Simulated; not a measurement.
**GaP (F-43m): Ca in place of Ga**

Aim: put Ca in place of Ga into a supercell of GaP (F-43m) with 32 atoms, relax the atoms and find what it costs and how the neighbours respond, in several charge states.

Method: DFT PBEsol, scalar-relativistic, plane waves, PAW.

4 further runs of the same task are left out: 4 set aside as unsound or not needed.

## 1. The starting structure

The cell holds 32 atoms (CaGa15P16): a = 9.420 Å, b = 9.420 Å, c = 9.420 Å, α = 109.47°, β = 109.47°, γ = 109.47°.

The coordinates of this cell stand in the input of its own run.

The host was relaxed before at PBEsol: a = 5.438 Å, b = 5.438 Å, c = 5.438 Å, α = 90.00°, β = 90.00°, γ = 90.00° (conventional cell), 20.106 Å³/atom.

Places, in fractions of the supercell: Ca in place of Ga at (0.250, 0.250, 0.500). The start keeps the symmetry of the ideal site.

Earlier runs gave the host's free energy in this supercell, -71744.884 eV, its gap, 1.45 eV, and ε0 = 12.62.

## 2. Charge 0, atoms relaxed

Input file input.yaml:

```yaml
crystal:
  lattice:
    - [5.4384489087, -5.4384489087, 5.4384489087]
    - [-5.4384489087, 5.4384489087, 5.4384489087]
    - [-5.4384489087, -5.4384489087, -5.4384489087]
  atoms:
    - { symbol: Ca, position: [0.25, 0.25, 0.5], spin: 0.2 }
    - { symbol: Ga, position: [0.5, 0.25, 0.25] }
    - { symbol: Ga, position: [0.75, 0.25, 0.0] }
    - { symbol: Ga, position: [0.0, 0.5, 0.5] }
    - { symbol: Ga, position: [0.25, 0.5, 0.25] }
    - { symbol: Ga, position: [0.0, 0.25, 0.75] }
    - { symbol: Ga, position: [0.75, 0.75, 0.5] }
    - { symbol: Ga, position: [0.5, 0.5, 0.0] }
    - { symbol: Ga, position: [0.75, 0.5, 0.75] }
    - { symbol: Ga, position: [0.0, 0.75, 0.25] }
    - { symbol: Ga, position: [0.5, 0.0, 0.5] }
    - { symbol: Ga, position: [0.25, 0.75, 0.0] }
    - { symbol: Ga, position: [0.75, 0.0, 0.25] }
    - { symbol: Ga, position: [0.5, 0.75, 0.75] }
    - { symbol: Ga, position: [0.0, 0.0, 0.0] }
    - { symbol: Ga, position: [0.25, 0.0, 0.75] }
    - { symbol: P, position: [0.25, 0.0, 0.5], spin: 0.2 }
    - { symbol: P, position: [0.5, 0.0, 0.25] }
    - { symbol: P, position: [0.75, 0.0, 0.0] }
    - { symbol: P, position: [0.0, 0.25, 0.5], spin: 0.2 }
    - { symbol: P, position: [0.25, 0.25, 0.25], spin: 0.2 }
    - { symbol: P, position: [0.0, 0.0, 0.75] }
    - { symbol: P, position: [0.75, 0.5, 0.5] }
    - { symbol: P, position: [0.5, 0.25, 0.0] }
    - { symbol: P, position: [0.75, 0.25, 0.75] }
    - { symbol: P, position: [0.0, 0.5, 0.25] }
    - { symbol: P, position: [0.5, 0.75, 0.5] }
    - { symbol: P, position: [0.25, 0.5, 0.0] }
    - { symbol: P, position: [0.75, 0.75, 0.25] }
    - { symbol: P, position: [0.5, 0.5, 0.75], spin: 0.2 }
    - { symbol: P, position: [0.0, 0.75, 0.0] }
    - { symbol: P, position: [0.25, 0.75, 0.75] }
  host:
    lattice:
      - [0.0, 2.7192244544, 2.7192244544]
      - [2.7192244544, 0.0, 2.7192244544]
      - [2.7192244544, 2.7192244544, 0.0]
    atoms:
      - { symbol: Ga, position: [0.0, 0.0, 0.0] }
      - { symbol: P, position: [0.25, 0.25, 0.25] }
basis:
  ecutwfc: 420
  xc_grid: 2
kpoints:
  mp_grid: { grid: [2, 2, 2], shift: [0.5, 0.5, 0.5] }
hamiltonian:
  xc: pbesol
scf:
  occupations: { method: gaussian, width: 0.02 }
  lower_state_search: "off"
output:
  forces: true
  stress: false
  eigenvalues: true
  populations: true
  charged_corrections:
    defect_position: [0.25, 0.25, 0.5]
    epsilon: [[12.621, 0.0, 0.0], [0.0, 12.621, 0.0], [0.0, 0.0, 12.621]]
  write_density: true
  write_potential: true
  elf: true
  volumetric_format: npy
magnetization:
  spin_polarized: true
relax:
  adjacent_minimum: "off"
  f_tol: 0.03
  max_steps: 40
```

The run is started by

```console
$ dft run input.yaml --threads 8 --pin off --max-ram 16384MiB --backend cpu --events-out ev --progress --plain --runs-dir out
```

The log of the run, shortened:

```text
Warning: RAYON_NUM_THREADS=8 ignored (pool sized by the plan → 8); use --threads N
[...]
Pseudopotentials: kind: paw
Pseudopotential: Ca, paw, valence charge 10, recommended cutoff 420 eV (normal), Ca.paw
Pseudopotential: Ga, paw, valence charge 13, recommended cutoff 420 eV (normal), Ga.paw
Pseudopotential: P, paw, valence charge 5, recommended cutoff 420 eV (normal), P.paw
Functional definition: PBEsol
[...]
Crystal: 32 atoms, lattice volume = 643.406 Å³
Basis set: ecut = 420 eV, 12623 PW (Γ), exchange–correlation on 128×128×128 points (8 copies of the dense FFT grid, shifted against one another)
Bands: 175, of which v1, the nominal top of the filled ones, is band 143 counted from 1 (142 counted from 0)
[...]
spin-set hold released at iteration 6 (site moments contracting): the magnetisation degrees of freedom join the quasi-Newton model from the next iteration; the mixer history was flushed
[...]
relax step   1: F+E_penalty+E_count = -69792.08229325 eV  Δ(F+E_penalty+E_count) = +0.000e0 eV  max|allowed force component| = 2.086e0 eV/Å  Δτ_max = 0.0000 Å  (12 SCF iters, dr2 threshold 2.25e-5 eV, accepted)
[...]
Starting moments: Σ|m| = 1 μB on 5 of 32 sites; this step starts from the density that it was given
[...]
spin=Collinear: Kerker preconditioning applied to the charge; magnetization (m = ρ↑ − ρ↓) channel mixes plain (no charge-response kernel on spin).
[...]
SCF iter   5: F=—  HF=-69793.818871 eV  |F-HF|=—  |Δ(HF+E_count)|=   4.07e-4  Δρ=1.60e-4 (↑1.59e-4 ↓1.60e-4)  dr2=1.25e-3  dr2_m=1.49e-6  M=1.000 μB ∫|m|=1.023 μB  β_m=0.69  ethr=1.16e-6  ⟨swp⟩=2.0  Hψ=1172  notcnv=0  defer=84
```

## 3. The log goes on: Ca_Ga, charge +0, atoms relaxed at the host's cell

Output, continued, shortened:

```text
SCF iter   6: F=—  HF=-69793.818447 eV  |F-HF|=—  |Δ(HF+E_count)|=   4.24e-4  Δρ=5.82e-5 (↑5.64e-5 ↓5.82e-5)  dr2=2.06e-4  dr2_m=1.37e-7  M=1.000 μB ∫|m|=1.023 μB  β_m=0.85  ethr=4.40e-7  ⟨swp⟩=2.0  Hψ=1172  notcnv=0  defer=84
[...]
relax step   2: F+E_penalty+E_count = -69793.81847273 eV  Δ(F+E_penalty+E_count) = -1.736e0 eV  max|allowed force component| = 5.738e-1 eV/Å  Δτ_max = 0.1964 Å  (7 SCF iters, dr2 threshold 1.00e-4 eV, accepted)
[...]
  atom   1  Ca    -0.00000000    -0.00000000     0.00000000
  atom   2  Ga    -0.02008315    -0.00387384    -0.02008315
  atom   3  Ga     0.00000000    -0.00000000    -0.00000000
  atom   4  Ga     0.02008315    -0.02008315     0.00387384
  atom   5  Ga    -0.00387384    -0.02008315    -0.02008315
  atom   6  Ga     0.02008315    -0.00387384     0.02008315
  atom   7  Ga     0.00000000    -0.00000000     0.00000000
  atom   8  Ga     0.02008315     0.02008315    -0.00387384
[...]
--- Band table (eV) ---
[...]
```

## 4. The log goes on: Ca_Ga, charge +0, atoms relaxed at the host's cell

The log, continued:

```text
  k-point 1 ↑: bands = ["-32.3835", "-13.5947", "-13.5947", "-13.5947", "-7.5432", "-7.5432", "-7.5411", "-7.5286", "-7.5266", "-7.5258", "-7.5258", "-7.5222", "-7.5159", "-7.5128", "-7.5128", "-7.5089", "-7.5002", "-7.4813", "-7.4813", "-7.4494", "-7.4232", "-7.4232", "-7.4163", "-7.4162", "-7.4133", "-7.4133", "-7.4097", "-7.4091", "-7.4089", "-7.4089", "-7.4074", "-7.4044", "-7.4044", "-7.4033", "-7.4007", "-7.3891", "-7.3853", "-7.3818", "-7.3818", "-7.3746", "-7.3726", "-7.3726", "-7.3712", "-7.3618", "-7.3616", "-7.3611", "-7.3611", "-7.3603", "-7.3556", "-7.3530", "-7.3530", "-7.3488", "-7.3488", "-7.3440", "-7.3424", "-7.3401", "-7.3368", "-7.3368", "-7.3353", "-7.3342", "-7.3342", "-7.3311", "-7.3311", "-7.3300", "-7.3280", "-7.3235", "-7.3212", "-7.3206", "-7.3206", "-7.3196", "-7.3170", "-7.3165", "-7.3165", "-7.2850", "-7.2837", "-7.2832", "-7.2697", "-7.2691", "-7.2684", "-5.1805", "-4.2623", "-4.2107", "-4.2107", "-3.9657", "-3.4968", "-3.4303", "-3.4303", "-3.3642", "-3.0121", "-2.8097", "-2.7439", "-2.7439", "-2.3321", "-2.2879", "-2.2879", "0.3211", "0.4387", "0.7362", "0.7519", "0.7519", "0.8043", "0.9288", "0.9982", "0.9982", "1.4060", "2.3543", "2.6737", "2.7356", "2.7356", "3.0683", "3.2117", "3.2598", "3.2598", "3.8075", "3.9135", "4.0034", "4.0034", "4.3590", "4.5798", "4.5798", "4.5903", "4.6372", "4.6418", "4.6418", "4.6717", "4.6725", "4.7548", "4.7548", "5.1634", "5.1769", "5.1769", "5.6077", "5.7682", "5.8233", "5.8482", "5.8482", "6.0336", "6.1313", "6.2166", "6.2166", "6.2585", "6.8203", "6.8203", "8.7398", "9.4126", "9.6208", "9.6208", "9.6560", "9.7280", "9.7280", "9.9102", "9.9393", "10.0700", "10.1841", "10.3196", "10.4072", "10.4072", "10.4292", "10.6006", "10.6202", "10.6202", "10.7884", "11.1001", "11.1986", "11.2379", "11.2379", "11.2699", "11.5758", "11.7137", "11.7137", "11.8330", "11.9375", "11.9468", "11.9468", "12.1268"]
  k-point 0 ↓: bands = ["-32.3466", "-13.5535", "-13.5535", "-13.5535", "-7.5334", "-7.5290", "-7.5290", "-7.5290", "-7.5252", "-7.5252", "-7.5252", "-7.5249", "-7.5249", "-7.5133", "-7.5133", "-7.5133", "-7.4734", "-7.4681", "-7.4681", "-7.4681", "-7.4172", "-7.4172", "-7.4172", "-7.4152", "-7.4152", "-7.4143", "-7.4143", "-7.4143", "-7.4006", "-7.4006", "-7.3965", "-7.3965", "-7.3965", "-7.3932", "-7.3932", "-7.3932", "-7.3858", "-7.3857", "-7.3857", "-7.3857", "-7.3673", "-7.3615", "-7.3615", "-7.3602", "-7.3602", "-7.3602", "-7.3565", "-7.3565", "-7.3565", "-7.3468", "-7.3468", "-7.3468", "-7.3462", "-7.3462", "-7.3462", "-7.3437", "-7.3437", "-7.3408", "-7.3408", "-7.3408", "-7.3356", "-7.3245", "-7.3245", "-7.3245", "-7.3245", "-7.3191", "-7.3191", "-7.3191", "-7.3183", "-7.3183", "-7.3183", "-7.3155", "-7.3155", "-7.2815", "-7.2815", "-7.2815", "-7.2677", "-7.2677", "-7.2677", "-4.7076", "-4.7076", "-4.7076", "-4.3457", "-3.0699", "-3.0699", "-3.0699", "-3.0552", "-3.0552", "-3.0494", "-3.0494", "-3.0494", "-2.7421", "-2.7421", "-2.7421", "-2.2291", "0.8437", "0.8437", "0.8465", "0.8465", "0.8465", "0.8876", "0.8876", "0.8876", "1.1466", "1.1466", "1.1466", "2.6979", "3.2128", "3.2128", "3.2128", "3.4961", "3.7085", "3.7085", "3.7085", "3.8125", "3.8125", "3.8125", "3.8842", "3.8842", "4.1884", "4.1884", "4.1884", "4.9569", "4.9636", "4.9636", "4.9636", "4.9832", "4.9832", "5.1704", "5.1704", "5.1704", "5.6920", "5.6920", "5.6920", "5.7096", "6.3924", "6.3924", "6.4477", "6.4477", "6.4477", "6.9324", "6.9324", "6.9324", "9.1888", "9.1888", "9.1888", "9.3335", "9.3651", "9.3651", "9.3651", "9.4063", "9.4063", "9.4063", "9.5073", "9.5073", "9.8942", "9.8942", "9.8942", "11.1405", "11.4049", "11.4049", "11.5995", "11.5995", "11.5995", "11.7563", "11.7563", "11.7563", "11.8594", "11.8594", "11.9160", "11.9160", "11.9160", "12.3743", "12.3743", "12.3743"]
  k-point 1 ↓: bands = ["-32.3466", "-13.5535", "-13.5535", "-13.5535", "-7.5395", "-7.5395", "-7.5373", "-7.5251", "-7.5223", "-7.5220", "-7.5220", "-7.5187", "-7.5119", "-7.5093", "-7.5093", "-7.5064", "-7.4960", "-7.4776", "-7.4776", "-7.4468", "-7.4210", "-7.4210", "-7.4141", "-7.4137", "-7.4112", "-7.4112", "-7.4079", "-7.4070", "-7.4069", "-7.4069", "-7.4053", "-7.4025", "-7.4025", "-7.4023", "-7.3983", "-7.3866", "-7.3832", "-7.3801", "-7.3801", "-7.3724", "-7.3704", "-7.3704", "-7.3698", "-7.3605", "-7.3593", "-7.3590", "-7.3588", "-7.3588", "-7.3543", "-7.3509", "-7.3509", "-7.3471", "-7.3471", "-7.3417", "-7.3412", "-7.3388", "-7.3351", "-7.3351", "-7.3340", "-7.3329", "-7.3329", "-7.3299", "-7.3299", "-7.3288", "-7.3267", "-7.3223", "-7.3201", "-7.3193", "-7.3193", "-7.3182", "-7.3159", "-7.3153", "-7.3153", "-7.2830", "-7.2817", "-7.2812", "-7.2684", "-7.2677", "-7.2671", "-5.1518", "-4.2396", "-4.1780", "-4.1780", "-3.9358", "-3.4634", "-3.3984", "-3.3984", "-3.3334", "-2.9460", "-2.7848", "-2.7086", "-2.7086", "-2.2582", "-2.2320", "-2.2320", "0.3371", "0.4576", "0.7535", "0.7697", "0.7697", "0.8211", "0.9507", "1.0233", "1.0233", "1.4341", "2.3966", "2.6920", "2.7640", "2.7640", "3.0858", "3.2411", "3.2877", "3.2877", "3.8478", "3.9378", "4.0292", "4.0292", "4.4189", "4.6002", "4.6002", "4.6097", "4.6678", "4.6737", "4.6737", "4.6938", "4.6984", "4.7864", "4.7864", "5.2045", "5.2250", "5.2250", "5.6393", "5.7908", "5.8482", "5.8779", "5.8779", "6.0727", "6.2564", "6.2582", "6.2582", "6.3745", "6.9351", "6.9351", "8.7586", "9.4344", "9.6439", "9.6439", "9.6832", "9.7497", "9.7497", "9.9341", "9.9651", "10.0919", "10.2122", "10.3375", "10.4319", "10.4319", "10.4519", "10.6270", "10.6439", "10.6439", "10.8133", "11.1373", "11.2143", "11.2627", "11.2627", "11.2954", "11.6087", "11.7328", "11.7328", "11.8618", "11.9664", "11.9664", "11.9676", "12.1421"]
--- Relaxed structure (4 steps of the walk, 4 accepted, 0 SCFs on fresh bases) ---
  F+E_penalty+E_count = -69794.03755387 eV   max|allowed force component| = 2.008e-2 eV/Å
  atoms:
    - { symbol: Ca, position: [0.25, 0.25, 0.5] }
    - { symbol: Ga, position: [0.5034484258784573, 0.25000000000000006, 0.24572903571368354] }
    - { symbol: Ga, position: [0.75, 0.25, 0.0] }
    - { symbol: Ga, position: [-0.00427096428631644, 0.5034484258784572, 0.5] }
    - { symbol: Ga, position: [0.25000000000000006, 0.5034484258784573, 0.24572903571368354] }
    - { symbol: Ga, position: [-0.0042709642863164865, 0.24999999999999994, 0.7534484258784572] }
    - { symbol: Ga, position: [0.75, 0.75, 0.5] }
    - { symbol: Ga, position: [0.5042709642863163, 0.5042709642863163, 0.007719390164773665] }
    - { symbol: Ga, position: [0.7577193901647736, 0.5042709642863166, 0.7542709642863165] }
    - { symbol: Ga, position: [-0.0034484258784572286, 0.7422806098352263, 0.24655157412154274] }
    - { symbol: Ga, position: [0.5034484258784572, -0.00427096428631644, 0.5] }
    - { symbol: Ga, position: [0.25, 0.75, 0.0] }
    - { symbol: Ga, position: [0.7422806098352263, -0.0034484258784572286, 0.24655157412154274] }
    - { symbol: Ga, position: [0.5042709642863166, 0.7577193901647736, 0.7542709642863165] }
    - { symbol: Ga, position: [-0.003448425878457224, -0.0034484258784572234, -0.007719390164773663] }
    - { symbol: Ga, position: [0.24999999999999994, -0.0042709642863164865, 0.7534484258784572] }
    - { symbol: P, position: [0.25, -0.03223278406780282, 0.5] }
    - { symbol: P, position: [0.4954461161292334, -0.0015304418801189018, 0.24846955811988108] }
    - { symbol: P, position: [0.7530234419906479, 0.004553883870766606, 0.0030234419906478016] }
    - { symbol: P, position: [-0.03223278406780282, 0.25, 0.5] }
    - { symbol: P, position: [0.25, 0.25, 0.2177672159321972] }
    - { symbol: P, position: [-0.0015304418801188602, -0.0015304418801188602, 0.7454461161292334] }
    - { symbol: P, position: [0.7469765580093523, 0.5015304418801189, 0.5] }
    - { symbol: P, position: [0.5015304418801189, 0.25, -0.0030234419906477045] }
    - { symbol: P, position: [0.7469765580093523, 0.25, 0.7515304418801189] }
    - { symbol: P, position: [-0.0015304418801189018, 0.4954461161292334, 0.24846955811988108] }
    - { symbol: P, position: [0.5015304418801189, 0.7469765580093523, 0.5] }
    - { symbol: P, position: [0.25, 0.5015304418801189, -0.0030234419906477045] }
    - { symbol: P, position: [0.7530234419906477, 0.7530234419906477, 0.2545538838707666] }
    - { symbol: P, position: [0.5322327840678028, 0.5322327840678028, 0.7822327840678028] }
    - { symbol: P, position: [0.004553883870766606, 0.7530234419906479, 0.0030234419906478016] }
    - { symbol: P, position: [0.25, 0.7469765580093523, 0.7515304418801189] }
--- Löwdin populations: 32 sites ---
  site symbol       q [e]    m [muB]
     0     Ca      8.3767     0.0022
     1     Ga     12.9962    -0.0010
     2     Ga     12.9982     0.0064
     3     Ga     12.9962    -0.0010
     4     Ga     12.9962    -0.0010
     5     Ga     12.9962    -0.0010
     6     Ga     12.9982     0.0064
     7     Ga     12.9962    -0.0010
     8     Ga     12.9962    -0.0010
     9     Ga     12.9962    -0.0010
    10     Ga     12.9962    -0.0010
    11     Ga     12.9982     0.0064
    12     Ga     12.9962    -0.0010
    13     Ga     12.9962    -0.0010
    14     Ga     12.9962    -0.0010
    15     Ga     12.9962    -0.0010
    16      P      5.2865     0.1469
    17      P      4.9569     0.0304
    18      P      4.9569     0.0304
    19      P      5.2865     0.1469
    20      P      5.2865     0.1469
    21      P      4.9569     0.0304
    22      P      4.9569     0.0304
    23      P      4.9569     0.0304
    24      P      4.9569     0.0304
    25      P      4.9569     0.0304
    26      P      4.9569     0.0304
    27      P      4.9569     0.0304
    28      P      4.9569     0.0304
    29      P      5.2865     0.1469
    30      P      4.9569     0.0304
    31      P      4.9569     0.0304
  spilling = 0.003669 (of n_electrons = 285.000000)
```

Run time: 52 s. Hardware: 8 threads of Arm Neoverse V2, shared host; peak memory 2.4 GiB.

Relaxation path:

```csv
step,energy from step 1 (eV/cell),largest force component (eV/Å)
1,0.0000,2.0864
2,-1.7362,0.5738
3,-1.9552,0.0201
4,-1.9553,0.0201
```

Step 1 is the start. Step 4 solves the same geometry again.

The largest move, 0.30 Å, is shared by several atoms, P21 among them.

It ends with free energy -69794.038 eV, no gap on the mesh, cell moment 1.00 μB.

Density in a lattice plane of the grid's cell (edges 9.42 and 9.42 Å, at 0.250 of the third edge), which holds Ca and Ga and P.

Ten even steps from ' ' (0.00 e/Å³) to '@' (52.31 e/Å³):
```
                                    ..          
                                                
                                                
..                                              
@@..                                          ::
                                                
                                                
                                                
                                                
            ..                                  
                                                
                                                
                                                
                                                
                      ..@@::                    
                        ..                      
                                                
                                                
                                    ..          
                                  ..@@..        
```
Columns run along the first of these edges and rows up along the second, over one cell in 24 and 20 even steps from the bottom left corner. Atoms in the plane (fractional): Ca at (0.25, 0.50), Ga at (0.50, 0.25), Ga at (0.75, 0.00), Ga at (1.00, 0.75), P at (0.97, 0.50), P at (0.25, 0.22), P at (0.50, 1.00), P at (0.75, 0.75).

ELF in the same plane.

Ten even steps from '0' (0.00) to '9' (0.91):
```
000000003783179520022200
222110003788776323466421
222210002455421269998742
002210000111001588349831
402210000000002670029720
122200000000003783288420
566410000000003788764333
998701673000002454311589
389428998200000000004884
099179899100000000027820
796189983000000000037841
872035312321122110026777
420013688742222210013444
000489999842112210000000
002686019830402210000000
002670039720012210000000
003686688423356421122210
002678863258998742222310
001244310378548942002210
000000001570019820502210
```
Columns run along the first of these edges and rows up along the second, over one cell in 24 and 20 even steps from the bottom left corner. Atoms in the plane (fractional): Ca at (0.25, 0.50), Ga at (0.50, 0.25), Ga at (0.75, 0.00), Ga at (1.00, 0.75), P at (0.97, 0.50), P at (0.25, 0.22), P at (0.50, 1.00), P at (0.75, 0.75).

Both are smooth fields of the valence electrons: close to the nuclei they are not physical.

Spin density (up less down) in a lattice plane of the grid's cell (edges 9.42 and 9.42 Å, at 0.250 of the third edge), which holds Ca and Ga and P.

Values in e/Å³, 12 rows by 12 columns:
```
0.00 0.00 0.00 0.00 0.00 0.00 0.01 0.00 0.00 0.00 0.00 0.00
0.00 0.00 0.00 0.00 0.00 0.00 0.00 0.00 0.00 0.01 0.00 0.00
0.01 0.00 0.00 0.00 0.00 0.00 0.00 0.00 0.01 0.00 0.01 0.00
0.00 0.00 0.00 0.00 0.00 0.00 0.00 0.00 0.00 0.00 0.00 0.00
0.00 0.02 0.00 0.01 0.00 0.00 0.00 0.00 0.00 0.00 0.00 0.01
0.02 0.04 0.00 0.01 0.01 0.00 0.00 0.00 0.00 0.00 0.01 0.03
0.01 0.01 0.00 0.00 0.00 0.00 0.00 0.00 0.00 0.00 0.01 0.01
0.00 0.00 0.01 0.04 0.02 0.00 0.00 0.00 0.00 0.00 0.00 0.00
0.00 0.00 0.01 0.02 0.00 0.00 0.01 0.00 0.00 0.00 0.00 0.00
0.00 0.00 0.01 0.03 0.01 0.00 0.00 0.00 0.00 0.00 0.00 0.00
0.00 0.00 0.01 0.01 0.00 0.00 0.01 0.00 0.00 0.00 0.00 0.00
0.00 0.00 0.00 0.00 0.00 0.00 0.00 0.01 0.00 0.01 0.00 0.00
```
Columns run along the first of these edges and rows up along the second, over one cell in 12 and 12 even steps from the bottom left corner. Atoms in the plane (fractional): Ca at (0.25, 0.50), Ga at (0.50, 0.25), Ga at (0.75, 0.00), Ga at (1.00, 0.75), P at (0.97, 0.50), P at (0.25, 0.22), P at (0.50, 1.00), P at (0.75, 0.75).

Outside the cores ELF peaks at 0.93 on the P–Ca line, 0.9 Å from P; 0.91 on the P–Ga line, 0.8 Å from P.

[end of part 1 of 2]
